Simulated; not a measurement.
Crystal: BiClO.

```
Bi Cl O
1.0
     3.88551    0.00000    0.00000
     0.00000    3.88551    0.00000
     0.00000    0.00000    7.34890
Bi Cl O
2 2 2
Cartesian
  0.0000 1.9428 4.9308
  1.9428 0.0000 2.4181
  1.9428 0.0000 6.2671
  0.0000 1.9428 1.0818
  1.9428 1.9428 3.6745
  0.0000 0.0000 3.6745
```

| Quantity | Value |
| --- | --- |
| Program | unnamed code |
| Task | relaxation of cell and atoms |
| Functional | RPBE |
| Dispersion | D4 |
| Potentials or basis | built-in PAW |
| Cutoff | 420 eV (not typed: the program's choice for these potentials) |
| k mesh | 7 × 7 × 4 |
| Occupations | fermi-dirac, width 0.05 eV |
| Spin | no spin polarisation |

At the start: volume 18.49 Å³/atom.

**Question.** Where does the relaxation end?

**Answer.** It ends after 8 steps and the volume is 18.54 Å³/atom (+0.3 %); space group P4/nmm (No. 129, to 0.05 Å).

Step by step:
| step | energy change (eV) | largest force (eV/Å) | volume (Å³) |
| --- | --- | --- | --- |
| 1 | 0.0000 | 0.3964 | 110.95 |
| 2 | -0.0061 | 0.3417 | 112.21 |
| 3 | -0.0131 | 0.0396 | 112.01 |
| 4 | -0.0149 | 0.0126 | 111.42 |
| 5 | -0.0151 | 0.0029 | 111.33 |
| 6 | -0.0158 | 0.0030 | 111.33 |
| 7 | -0.0160 | 0.0016 | 111.25 |
| 8 | -0.0159 | 0.0015 | 111.25 |

Final structure:
```yaml
crystal:
  lattice:
    - [3.91605, 0.00000, 0.00000]
    - [0.00000, 3.91605, 0.00000]
    - [0.00000, 0.00000, 7.25434]
  atoms:
    - { symbol: Bi, position: [0.00000, 0.50000, 0.67461] }
    - { symbol: Bi, position: [0.50000, 0.00000, 0.32539] }
    - { symbol: Cl, position: [0.50000, 0.00000, 0.85545] }
    - { symbol: Cl, position: [0.00000, 0.50000, 0.14455] }
    - { symbol: O, position: [0.50000, 0.50000, 0.50000] }
    - { symbol: O, position: [0.00000, 0.00000, 0.50000] }
```

The cell as given is a measured one (18.49 Å³/atom); RPBE+D4 puts the equilibrium volume +0.3 % from it, thermal expansion not counted.

Caveat: the plane-wave basis is chosen anew once the cell has moved, so the energies of steps on either side of that aren't comparable; the PAW data sets come from PBE, with cores solved anew for the run's functional, which leaves a small shift of forces and pressure.

Timing: the RPBE+D4 cell relaxation behind this (6 atoms in its input) needed 10 s (wall time) on 2 threads of AMD EPYC 9R45 (Zen 5), with a peak memory of 0.51 GiB. Launch command: `dft run input.yaml --threads 2 --pin off --max-ram 5632MiB --backend cpu --events-out ev --progress --plain --runs-dir out`. The host was shared, and the program was a development build.
